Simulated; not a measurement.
Relaxed bulk TaAs$_{2}$:

```cif
data_structure
_symmetry_space_group_name_H-M 'C2/m'
_symmetry_Int_Tables_number 12
_cell_length_a 9.4359
_cell_length_b 3.4191
_cell_length_c 7.8397
_cell_angle_alpha 90.000
_cell_angle_beta 119.713
_cell_angle_gamma 90.000
_cell_volume 219.67
loop_
_atom_site_label
_atom_site_type_symbol
_atom_site_symmetry_multiplicity
_atom_site_Wyckoff_symbol
_atom_site_fract_x
_atom_site_fract_y
_atom_site_fract_z
_atom_site_occupancy
Ta1 Ta 4 i 0.34300 0.50000 0.80451 1
As1 As 4 i 0.14044 0.00000 0.52755 1
As2 As 4 i 0.09455 0.50000 0.89266 1
```

Miller indices refer to the conventional cell of C2/m (No. 12), a = 9.436 Å, b = 3.419 Å, c = 7.840 Å, α = 90.00°, β = 119.71°, γ = 90.00°.

The (110) slab of 16 planes, 12.0 Å thick with 15 Å of vacuum as cut; outer planes As (top) and As (bottom).

The calculation used DFT PBE, scalar-relativistic, plane waves, PAW. Cutoff 420 eV; k points 7×5×1 on the computed 24-atom cell (Γ-centred); Gaussian smearing, width 0.10 eV; no spin polarisation. The cell repeats along c with a dipole correction in the vacuum.

The work function read from the bulk's Fermi level differs by 0.17 eV, so the slab's middle doesn't match the bulk reference (too thin, or relaxed to another structure or magnetic state).

With the atoms at the bulk's places:

```json
{"Surface energy (mean of both faces)": "1.48 J/m²", "Work function": "4.86 eV"}
```

(1) What changes when all atoms relax within this surface cell and its symmetry?

Spin-orbit coupling is left out, which matters for the bands of heavy elements.

Answers

(1) The energy falls by 0.143 J/m² a face, and the largest move is 0.34 Å.

```yaml
Surface_energy_mean_of_both_faces: 1.33 J/m²
Work_function: 4.96 eV
```

```tsv
plane (bottom to top)	atoms	spacing to next, bulk (Å)	relaxed (Å)	change (%)	rumpling (Å)
1	As	0.810	0.631	-22.1	0.000
2	TaAs	0.939	0.991	+5.6	0.213
3	TaAs	0.810	0.787	-2.9	0.310
4	As	0.597	0.642	+7.6	0.000
5	As	0.810	0.787	-2.8	0.000
6	TaAs	0.939	0.953	+1.5	0.084
7	TaAs	0.810	0.782	-3.5	0.051
8	As	0.597	0.623	+4.5	0.000
9	As	0.810	0.782	-3.5	0.000
10	TaAs	0.939	0.953	+1.5	0.051
11	TaAs	0.810	0.787	-2.8	0.084
12	As	0.597	0.642	+7.6	0.000
13	As	0.810	0.787	-2.9	0.000
14	TaAs	0.939	0.991	+5.6	0.310
15	TaAs	0.810	0.631	-22.1	0.213
16	As				0.000
```

Wall-clock times, where recorded: PBE cell relaxation (6 atoms), 2 min on one thread of AMD EPYC 9R45 (Zen 5); PBE single point (2 runs, 6 to 24 atoms), 56 s to 9.4 min each on 2 threads of Intel Xeon at 2.5 GHz (Skylake/Cascade Lake); PBE relaxation (24 atoms), 65 min on 2 threads of Intel Xeon at 2.5 GHz (Skylake/Cascade Lake). Launch command of the longest: `dft run input.yaml --threads 2 --pin off --max-ram 5120MiB --backend cpu --events-out ev --progress --plain --runs-dir out`. This isn't a like-for-like benchmark. The hosts were shared, and the program was a development build.
